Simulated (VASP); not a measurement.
TaH2, 3 atoms in the cell. Symmetry: Fm-3m, No. 225, cubic system. The conventional cell has a = 4.632 Å, b = 4.632 Å, c = 4.632 Å, α = 90.00°, β = 90.00°, γ = 90.00°. Around Ta (site symmetry m-3m) lie 8 H at 2.01 Å. H (site symmetry -43m) is surrounded by 4 Ta at 2.01 Å.  The cell isn't the ideal one: Nb -> Ta on all its sites, in the parent's cell.

```yaml
Program: VASP 6.6.1
Task: relaxation of cell and atoms
Functional: PBE
Potentials_or_basis: VASP PAW PBE potentials, release 64 (Ta_pv, H)
Cutoff: 600 eV
k_mesh: 8 × 8 × 8
Occupations: gaussian, width 0.1 eV
Spin: no spin polarisation
Dipole_correction: no
Further_INCAR_settings: ALGO = Fast; EDIFF = 1e-06; IBRION = 2; EDIFFG = -0.05; NSW = 80; ISIF = 3
```

Potentials or basis: VASP PAW PBE potentials, release 64 (Ta_pv, H).

Launch:

```console
$ cat potpaw_PBE.64/Ta_pv/POTCAR potpaw_PBE.64/H/POTCAR > POTCAR
$ mpirun -np 1 vasp_std > vasp.out
```

Hardware: 1 thread of Intel(R) Xeon(R) Platinum 8559C (Emerald Rapids), on a shared host.

Problem. Estimate the wall time of this run.

Solution. It took 20 s on 1 thread of Intel(R) Xeon(R) Platinum 8559C (Emerald Rapids), with other jobs on the host, peak memory 0.17 GiB. Counts: scf iterations 32, k points 29, ion steps 3.
